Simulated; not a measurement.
BaAlSi under changes of volume

One of the cells (27.992 Å³/atom); the others are scaled copies at fixed shape and fractional positions:

```
Ba Si Al
1.0
     4.30761    0.00000    0.00000
    -2.15381    3.73050    0.00000
     0.00000    0.00000    5.22585
Ba Si Al
1 1 1
Cartesian
  0.0000 0.0000 0.0000
  0.0000 2.4870 2.6129
  2.1538 1.2435 2.6129
```

The cell comes from a database or a generator and needn't be the stable form of this composition.

```yaml
Program: an electronic-structure code
Functional: PBE
Potentials_or_basis: built-in PAW
Cutoff: "420 eV (not typed: the program's choice for these potentials)"
k_mesh: 7 × 7 × 5
Occupations: fermi-dirac, width 0.05 eV
Spin: no spin polarisation
```

```csv
volume (Å³/atom),energy over the lowest point (meV/atom),pressure (GPa)
26.313,16.08,3.3
26.873,6.59,2.1
27.433,1.37,0.9
27.992,0.00,-0.1
28.552,?,?
29.112,7.30,-1.9
29.672,15.29,-2.7
```

**Question.** What does the run at 28.552 Å³/atom give?

**Answer.** Energy over the lowest point 2.09 meV/atom; pressure -1.1 GPa.

Worked out: A Birch-Murnaghan fit of order 3 (a polynomial in V^(-2/3)) to the other rows has its minimum at 27.92 Å³/atom with B0 = V·E''(V) = 50 GPa and B' = 4.3 at fixed shape and positions, which overstates the stiffness. It gives 2.09 meV/atom at 28.552 Å³/atom, against the run's 2.09, and -dE/dV = -1.1 GPa, against -1.1.

Energies are extrapolated to zero smearing.

Timing: 7 timed runs behind this (PBE single point; inputs of 3 atoms) took 1.7 to 2.8 s of wall time each (median 1.8 s), on 2 threads of Arm Neoverse V1. Launch command: `dft run input.yaml --threads 2 --pin off --max-ram 5120MiB --backend cpu --events-out ev --progress --plain --runs-dir out`. The hosts were shared, so the times are rough. The program was a development build.
